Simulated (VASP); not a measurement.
Here is a VASP 6.6.1 calculation.

Contents of INCAR:

```
ALGO     = Normal         # electronic algorithm
EDIFF    = 1E-7           # SCF threshold, eV
ENCUT    = 520            # plane-wave cutoff, eV
GGA      = PE             # functional
ISIF     = 2              # what is computed and relaxed
ISMEAR   = 0              # smearing method
LASPH    = T              # aspherical terms in the spheres
LCHARG   = F              # write CHGCAR
LREAL    = F              # projectors in reciprocal space
LWAVE    = F              # write WAVECAR
NBANDS   = 16             # bands
NELM     = 60             # most SCF steps
PREC     = Accurate       # precision mode
SIGMA    = 0.013000000000000001 # smearing width, eV
```

KPOINTS

```
k-points
0
Gamma
  8 8 8
```

File POSCAR:

```
HgS
1.0
    0.0000000000      2.9258500000      2.9258500000
    2.9258500000      0.0000000000      2.9258500000
    2.9258500000      2.9258500000      0.0000000000
Hg S
1 1
Direct
    0.0000000000      0.0000000000      0.0000000000
    0.7500000000      0.7500000000      0.7500000000
```

Potentials or basis: VASP PAW PBE potentials, release 64 (Hg, S).

Command:

```sh
$ cat potpaw_PBE.64/Hg/POTCAR potpaw_PBE.64/S/POTCAR > POTCAR
$ mpirun -np 1 vasp_std > vasp.out
```

(1) Predict the band gap on the k mesh.

(2) Estimate the pressure.

Answers

(1) none (metal or under the smearing width).

(2) 4.6 GPa.

The PBE single point behind this (2 atoms in its input) took 16 s of wall time on one MPI rank of Intel Xeon 6975P-C (Granite Rapids). The host was shared, so the time is rough.
